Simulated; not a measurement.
Input and command of a calculation (plane waves; scalar-relativistic PAW potentials unless the input names others):

```yaml
crystal:
  lattice:
    - [1.2660510555, 0.7309549177, 3.4212523811]
    - [-1.2660510555, 0.7309549177, 3.4212523811]
    - [0.0, -1.4619098354, 3.4212523811]
  atoms:
    - { symbol: B, position: [0.9996613582, 0.9996613582, 0.9996613582] }
    - { symbol: "N", position: [0.3327716418, 0.3327716418, 0.3327716418] }
basis:
  ecutwfc: 420
kpoints:
  mp_grid: { grid: [12, 12, 12] }
hamiltonian:
  xc: pbe
  dispersion: d3bj
scf:
  occupations: { method: gaussian, width: 0.02 }
  max_iter: many
output:
  forces: true
  eigenvalues: true
  stress: true
relax:
  adjacent_minimum: "off"
  f_tol: 0.01
  max_steps: 30
  cell: { stress_tol: 0.1, fix: [volume] }
```

```bash
dft run input.yaml --threads 1 --pin off --max-ram 2560MiB --backend cpu --events-out ev --progress --plain --runs-dir out
```

Question: What is wrong with this input?

Answer: The program refuses it, because of a value of the wrong type (scf.max_iter: not typed → "many"). Without that key it is accepted.

Abridged log:
```
Error: YAML parse error: error: line 18 column 13: invalid u64
  --> <input>:18:13
   |
16 | scf:
17 |   occupations: { method: gaussian, width: 0.02 }
18 |   max_iter: many
   |             ^ invalid u64
19 | output:
20 |   forces: true
   |
```